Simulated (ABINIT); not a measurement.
Runs of ABINIT 10.8.3 (patched build) on HfPd. Symmetry: Pm-3m, No. 221, cubic system. The conventional cell has a = 3.306 Å, b = 3.306 Å, c = 3.306 Å, α = 90.00°, β = 90.00°, γ = 90.00°. Hf (site symmetry m-3m) is surrounded by 8 Pd at 2.86 Å. Around Pd (site symmetry m-3m) lie 8 Hf at 2.86 Å. The cell comes from a database or a generator and needn't be the stable form of this composition.

| task | level | potentials or basis | k mesh | cutoff (eV) | fine-grid cutoff | mesh quality | gap on the mesh (eV) | pressure (GPa) |
| --- | --- | --- | --- | --- | --- | --- | --- | --- |
| single point | r2SCAN | JTH PAW PBE v2.0 | 5 × 5 × 5 | 762 | 1360.57 eV | coarse | none | 1.2 |
| band structure | PBEsol | PseudoDojo NC SR PBEsol v0.4.1 standard | 8 × 8 × 8 | 1116 | - | not flagged | none | -2.6 |
| single point | PBEsol | JTH PAW PBE v2.0 | 6 × 6 × 6 | 626 | 1224.51 eV | not flagged | none | -3.5 |
| band structure | AM05 | JTH PAW PBE v2.0 | 8 × 8 × 8 | 626 | 1224.51 eV | not flagged | none | (a) |

Alike in all rows: no spin polarisation; cell as given; smearing fermi-dirac 0.05 eV.

Task: Estimate the missing entries.

Result: (a) -3.7.

Caveats: some runs use coarse meshes; the PAW data sets were made with another functional, which shifts forces and pressure a little (some runs); spin-orbit coupling is left out, which moves the levels of the heavy elements (some runs).

A k mesh can miss the band edges, and the runs leave out spin-orbit coupling on Hf, Pd.

A gap of «none» marks a metal or a gap under the smearing width.

Wall times with 2 atoms in the input: PBEsol single point, 40 s; r2SCAN single point, 69 s; AM05 band structure, 99 s; PBEsol band structure, 2.2 min. They ran on one thread of Arm Neoverse V2. Launch command: `abinit run.abi > log 2>&1`. Each time covers all that its run computed. The hosts were shared, so the times are rough.
